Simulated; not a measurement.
# HfO2: properties at the relaxed cell, part 2 of 2

Aim: for HfO2, compute bands, density of states and charges and locate the band edges and the effective masses.

DFT r2SCAN, scalar-relativistic, plane waves, PAW. Earlier steps stand in the parts before.

**5. Band edges anywhere in the zone**

Input file input.yaml:

```yaml
crystal:
  lattice:
    - [5.1141923542, 0.0, -0.006249691]
    - [0.0, 5.1817225196, 0.0]
    - [-0.8643909952, 0.0, 5.2244556562]
  atoms:
    - { symbol: Hf, position: [0.2761998701, 0.0418318844, 0.208210184] }
    - { symbol: Hf, position: [0.7238001299, 0.5418318844, 0.291789816] }
    - { symbol: Hf, position: [0.7238001299, 0.9581681156, 0.791789816] }
    - { symbol: Hf, position: [0.2761998701, 0.4581681156, 0.708210184] }
    - { symbol: O, position: [0.4479533928, 0.7576521439, 0.4784979932] }
    - { symbol: O, position: [0.5520466072, 0.2576521439, 0.0215020068] }
    - { symbol: O, position: [0.5520466072, 0.2423478561, 0.5215020068] }
    - { symbol: O, position: [0.4479533928, 0.7423478561, 0.9784979932] }
    - { symbol: O, position: [0.0700607267, 0.3337739746, 0.344020987] }
    - { symbol: O, position: [0.9299392733, 0.8337739746, 0.155979013] }
    - { symbol: O, position: [0.9299392733, 0.6662260254, 0.655979013] }
    - { symbol: O, position: [0.0700607267, 0.1662260254, 0.844020987] }
basis:
  ecutwfc: 500
kpoints:
  mp_grid: { grid: [6, 6, 6] }
  band_path: { path: [VBM, CBM], npoints: 2 }
hamiltonian:
  xc: r2scan
scf:
  occupations: { method: gaussian, width: 0.02 }
output:
  forces: false
  stress: false
  eigenvalues: true
checkpoint:
  read: start.run
  write: ck
  compress: false
  write_wavefunctions: false
  write_every: 100000
```

Launch:

```
$ dft run input.yaml --threads 4 --pin off --max-ram 10240MiB --backend cpu --events-out ev --progress --plain --runs-dir out
```

What it wrote, cut to the lines that bear on the results:

```text
Warning: RAYON_NUM_THREADS=4 ignored (pool sized by the plan → 4); use --threads N
[...]
Pseudopotentials: kind: paw
Pseudopotential: Hf, paw, valence charge 26, recommended cutoff 500 eV (meta_gga), Hf.paw
Pseudopotential: O, paw, valence charge 6, recommended cutoff 500 eV (meta_gga), O.paw
Functional definition: r2SCAN
[...]
Crystal: 12 atoms, lattice volume = 138.422 Å³
Basis set: ecut = 500 eV, 3535 PW (Γ), exchange–correlation on 160×160×160 points (64 copies of the dense FFT grid, shifted against one another)
Bands: 92, of which v1, the nominal top of the filled ones, is band 76 counted from 1 (75 counted from 0)
Symmetry: 4 space group operations
Space group: P21/c (ITA 14), of the structure as read, at distance tolerance 5.2e-5 Å
k-points: 80 of 216
[...]
Stability of the state it starts from, as read at its close in the unpolarized treatment: not read negative (Ritz values of 1 − χ₀K, real part plus size of imaginary part, from 0.96 to 1.1, by its mixing steps under the symmetry group of the SCF that read it)
[...]
SCF iter   1: F=—  HF=-67505.736611 eV  |F-HF|=—  |Δ(HF+E_count)|=         —  Δρ=8.44e-6  dr2=9.64e-8  dr2_τ=9.13e-9  ethr=3.00e-8  ⟨swp⟩=4.0  Hψ=46905  notcnv=0
[...]
SCF iter   2: F=-67505.736611 eV  HF=-67505.736611 eV  |F-HF|=2.94e-9  |Δ(HF+E_count)|=   5.84e-7  Δρ=3.24e-6  dr2=1.03e-8  dr2_τ=2.75e-9  ethr=6.34e-11  ⟨swp⟩=5.4  Hψ=21142  notcnv=0
[...]
NSCF: frozen V_eff on 80 k-points
NSCF: frozen V_eff on 80 k-points
NSCF: frozen V_eff on 80 k-points
NSCF: frozen V_eff on 80 k-points
NSCF: frozen V_eff on 4 k-points
NSCF: frozen V_eff on 16 k-points
NSCF: frozen V_eff on 27 k-points
NSCF: frozen V_eff on 19 k-points
NSCF: frozen V_eff on 12 k-points
NSCF: frozen V_eff on 5 k-points
NSCF: frozen V_eff on 5 k-points
NSCF: frozen V_eff on 3 k-points
SCF converged after 2 iterations
Free energy (F): -67505.736611 eV
[...]
E sigma→0 (E₀):  -67505.736611 eV
Fermi energy:    16.056093 eV
[...]
--- Band table (eV; the first three rows and the last of 80) ---
[...]
```

Wall time 1.7 min (4 threads of Intel Xeon at 2.50GHz (Skylake/Cascade Lake), shared host); peak memory 1.4 GiB.

start.run is the saved state of the run that this one goes on from.

**6. Eigenvalues a small step from each edge**

Changes to input.yaml since step 5:

```diff
@@ -22,3 +22,2 @@
   mp_grid: { grid: [6, 6, 6] }
-  band_path: { path: [VBM, CBM], npoints: 2 }
 hamiltonian:
@@ -31,2 +30,35 @@
   eigenvalues: true
+  eigenstates:
+    kpoints:
+      - [0.0, 0.0, 0.0]
+      - [0.01627898, 0.0, -0.002751442]
+      - [-0.01627898, 0.0, 0.002751442]
+      - [0.0, 0.016493935, 0.0]
+      - [0.0, -0.016493935, 0.0]
+      - [-1.9893e-05, 0.0, 0.016629959]
+      - [1.9893e-05, 0.0, -0.016629959]
+      - [0.011510977, 0.011662973, -0.001945563]
+      - [-0.011510977, -0.011662973, 0.001945563]
+      - [0.01149691, 0.0, 0.009813593]
+      - [-0.01149691, 0.0, -0.009813593]
+      - [-1.4067e-05, 0.011662973, 0.011759157]
+      - [1.4067e-05, -0.011662973, -0.011759157]
+      - [0.009387188, 0.009522778, 0.008012765]
+      - [-0.009387188, -0.009522778, -0.008012765]
+      - [0.5, 0.0, 0.0]
+      - [0.51627898, 0.0, -0.002751442]
+      - [0.48372102, 0.0, 0.002751442]
+      - [0.5, 0.016493935, 0.0]
+      - [0.5, -0.016493935, 0.0]
+      - [0.499980107, 0.0, 0.016629959]
+      - [0.500019893, 0.0, -0.016629959]
+      - [0.511510977, 0.011662973, -0.001945563]
+      - [0.488489023, -0.011662973, 0.001945563]
+      - [0.51149691, 0.0, 0.009813593]
+      - [0.48850309, 0.0, -0.009813593]
+      - [0.499985933, 0.011662973, 0.011759157]
+      - [0.500014067, -0.011662973, -0.011759157]
+      - [0.509387188, 0.009522778, 0.008012765]
+      - [0.490612812, -0.009522778, -0.008012765]
+    e_range: [-6.09368, 6.09368]
 checkpoint:
```

Launch:

```
$ dft run input.yaml --threads 4 --pin off --max-ram 10240MiB --backend cpu --events-out ev --progress --plain --runs-dir out
```

What it wrote:

```text
[... 32 lines left out ...]
SCF 1 converged in 2 iterations: F = -67505.736611 eV  dr2 = 1.03e-8
NSCF: frozen V_eff on 30 k-points
SCF converged after 2 iterations
Free energy (F): -67505.736611 eV
Harris-Foulkes:  -67505.736611 eV  (|F-HF|=2.94e-9)
Internal energy: -67505.736611 eV  (E = F + TS)
E sigma→0 (E₀):  -67505.736611 eV
Fermi energy:    16.056093 eV
--- Per-component energies (eV) ---
  E_band       = -103.724559
  E_kinetic    = 3099.678888
  E_local      = -24604.391821  (includes V_loc(G=0)·N_el)
  E_nonlocal   = -4608.755696
  E_hartree    = 11262.075953
  E_xc         = -1723.860744
  E_vxc        = -2021.353326  (∫ρ·V_xc dr)
  E_paw        = -29087.682481  (= ΣΔE_a)
  E_vpaw       = 5396.014074  (= ΣTr[D̂ρ^β])
  E_aug_tail   = 0.008406  (compensation charges beyond the density's cutoff)
  E_vtau       = 110.920211  (kinetic-family band-sum trace: ∫τ·v_τ [+ j·A + Jᵃ·Aᵃ] dr)
  E_ewald      = -21843.839675
  E_core_change = 1.030560  (= ΣΔE_core)
  E_smearing   = -0.000000  (= −TS)
  E_closure    = -0.000000  (closes the sum)
  Σ components = -67505.736611   (vs F -67505.736611, Δ=0.00e0)
--- Band table (eV; the first three rows and the last of 80) ---
  k-point 0: bands = ["-48.1678", "-48.1470", "-48.1438", "-48.1432", "-16.5997", "-16.5676", "-16.5446", "-16.3415", "-16.2677", "-16.2244", "-16.2005", "-16.1617", "-16.1302", "-16.1288", "-16.0733", "-16.0207", "-5.3346", "-4.0417", "-3.8795", "-3.8682", "-3.3566", "-3.3428", "-3.2075", "-3.1121", "3.4635", "3.4749", "3.4778", "3.4779", "3.4846", "3.4870", "3.4975", "3.4978", "3.5002", "3.5029", "3.5052", "3.5086", "3.5089", "3.5093", "3.5136", "3.5156", "3.5219", "3.5223", "3.5268", "3.5287", "3.5290", "3.5383", "3.5393", "3.5490", "3.5532", "3.5700", "3.5791", "3.6073", "8.2491", "8.3357", "8.8776", "9.0414", "9.1312", "9.5039", "10.2973", "10.5729", "10.7410", "10.9420", "10.9732", "11.1481", "11.6767", "11.8171", "11.8415", "11.8881", "12.0737", "12.5887", "12.6151", "12.7382", "13.2087", "13.2365", "13.5536", "13.7593", "18.8018", "19.4112", "19.4807", "19.8345", "20.0139", "20.2053", "20.6250", "20.6722", "20.8369", "21.0208", "21.5759", "21.7419", "21.9599", "22.3227", "22.6814", "23.1769"]
  k-point 1: bands = ["-48.1663", "-48.1481", "-48.1438", "-48.1435", "-16.5810", "-16.5385", "-16.5301", "-16.3603", "-16.2893", "-16.2141", "-16.1983", "-16.1776", "-16.1323", "-16.1217", "-16.0778", "-16.0484", "-5.2267", "-4.0133", "-3.9157", "-3.8590", "-3.4329", "-3.3331", "-3.2524", "-3.1273", "3.4628", "3.4733", "3.4753", "3.4801", "3.4830", "3.4876", "3.4980", "3.4989", "3.5013", "3.5040", "3.5046", "3.5059", "3.5074", "3.5124", "3.5128", "3.5189", "3.5212", "3.5217", "3.5243", "3.5287", "3.5312", "3.5333", "3.5447", "3.5479", "3.5550", "3.5693", "3.5772", "3.6014", "8.3248", "8.4784", "9.0649", "9.0836", "9.2580", "9.5612", "10.1806", "10.5044", "10.6067", "10.8171", "11.0878", "11.2182", "11.4771", "11.6644", "11.9114", "12.0196", "12.0971", "12.4091", "12.5044", "12.8475", "13.0151", "13.2008", "13.4549", "13.6677", "18.8400", "19.3024", "19.4067", "19.9428", "20.1160", "20.2160", "20.7773", "20.8056", "20.9332", "21.1399", "21.4338", "21.7509", "22.1488", "22.3724", "22.6040", "23.2151"]
  k-point 2: bands = ["-48.1624", "-48.1516", "-48.1439", "-48.1438", "-16.5280", "-16.4929", "-16.4629", "-16.3924", "-16.3588", "-16.2346", "-16.1835", "-16.1822", "-16.1446", "-16.1160", "-16.1014", "-16.0892", "-4.9303", "-4.1279", "-3.9415", "-3.8520", "-3.4610", "-3.3478", "-3.3462", "-3.1878", "3.4615", "3.4664", "3.4786", "3.4809", "3.4828", "3.4904", "3.4930", "3.4978", "3.5011", "3.5039", "3.5048", "3.5077", "3.5096", "3.5102", "3.5130", "3.5158", "3.5197", "3.5226", "3.5248", "3.5252", "3.5363", "3.5379", "3.5467", "3.5516", "3.5581", "3.5666", "3.5723", "3.5857", "8.5618", "8.8813", "9.1155", "9.3471", "9.7049", "9.8454", "9.8675", "10.1425", "10.2809", "10.8860", "11.0883", "11.1806", "11.3630", "11.4559", "11.7239", "11.9200", "12.1836", "12.3202", "12.4094", "12.7123", "12.9795", "13.1554", "13.2298", "13.4277", "18.9204", "19.1385", "19.4452", "19.7310", "20.2927", "20.4082", "20.9010", "20.9813", "21.1803", "21.2737", "21.6601", "21.8205", "22.1749", "22.5323", "22.7975", "23.2108"]
  k-point 79: bands = ["-48.1535", "-48.1535", "-48.1473", "-48.1473", "-16.5733", "-16.5733", "-16.5435", "-16.5435", "-16.1993", "-16.1993", "-16.1313", "-16.1313", "-16.1274", "-16.1274", "-16.0648", "-16.0648", "-4.4706", "-4.4706", "-4.1577", "-4.1577", "-3.2583", "-3.2583", "-3.2101", "-3.2101", "3.4730", "3.4730", "3.4809", "3.4809", "3.4889", "3.4889", "3.4914", "3.4914", "3.5069", "3.5069", "3.5072", "3.5072", "3.5108", "3.5108", "3.5160", "3.5160", "3.5207", "3.5207", "3.5211", "3.5211", "3.5319", "3.5319", "3.5443", "3.5443", "3.5558", "3.5558", "3.5712", "3.5712", "9.1992", "9.1992", "9.4359", "9.4359", "9.7681", "9.7681", "10.1256", "10.1256", "10.8766", "10.8766", "10.9594", "10.9594", "11.3966", "11.3966", "11.4309", "11.4309", "12.1439", "12.1439", "12.5351", "12.5351", "12.6793", "12.6793", "13.0142", "13.0142", "18.8526", "18.8526", "19.5582", "19.5582", "19.9756", "19.9756", "20.3957", "20.3957", "21.3383", "21.3383", "21.3957", "21.3957", "22.6213", "22.6213", "23.5323", "23.5323"]
```

Run time: 51 s. Hardware: 4 threads of Intel Xeon at 2.50GHz (Skylake/Cascade Lake), shared host; peak memory 1.4 GiB.

The search puts the valence top at k = (0.000, 0.000, 0.000) and the conduction bottom at (0.500, 0.000, 0.000), 4.59 eV apart.

Effective masses from the curvature, by central differences over 0.02 1/Å, in electron masses along Cartesian directions (n/a: flat, of the wrong sign, or not an extremum):

| carrier | band | x | y | z | [110] | [101] | [011] | [111] |
| --- | --- | --- | --- | --- | --- | --- | --- | --- |
| hole | 76 | 8.01 | 2.04 | 2.09 | 3.25 | 3.37 | 2.08 | 2.78 |
| electron | 77 | 1.16 | 1.03 | 2.96 | 1.09 | 1.10 | 1.53 | 1.08 |

Spin-orbit coupling is left out. With atoms this heavy it can split or remix the bands at the edges, so these masses can change.

**7. What came out**

The summary covers parts 1 to 2.

| quantity | value |
| --- | --- |
| gap | 4.59 eV, indirect on the path |
| gap over the zone | 4.59 eV, indirect |
| valence top, conduction bottom (fractional k) | (0.000, 0.000, 0.000), (0.500, 0.000, 0.000) |
| hole masses | 2.04 to 8.01 m0 along the directions sampled |
| electron masses | 1.03 to 2.96 m0 along the directions sampled |
| step 3, run with mixing_beta 60 (against step 2) | refused |

The gap is 4.59 eV, with the valence top at Γ and the conduction bottom at Y2 on the path. Of the projected weight, the top eV of the valence band is O 2p (95 %), and the lowest eV of the conduction band Hf 5d (85 %). Against the measured gap of HfO2, 5.54 eV (indirect; quoted in “Temperature dependence of self-trapped exciton luminescence in nanostructured hafnia powder”, 2021, arxiv:2112.02602), the calculated 4.59 eV is off by -0.95 eV. It is a Kohn-Sham gap, without spin-orbit coupling. Semilocal functionals usually fall short of measured gaps. Electron masses come out at 1.03 to 2.96 and hole masses at 2.04 to 8.01 m0. These cover the sampled directions only. Spin-orbit coupling is left out, which matters for the bands of Hf.
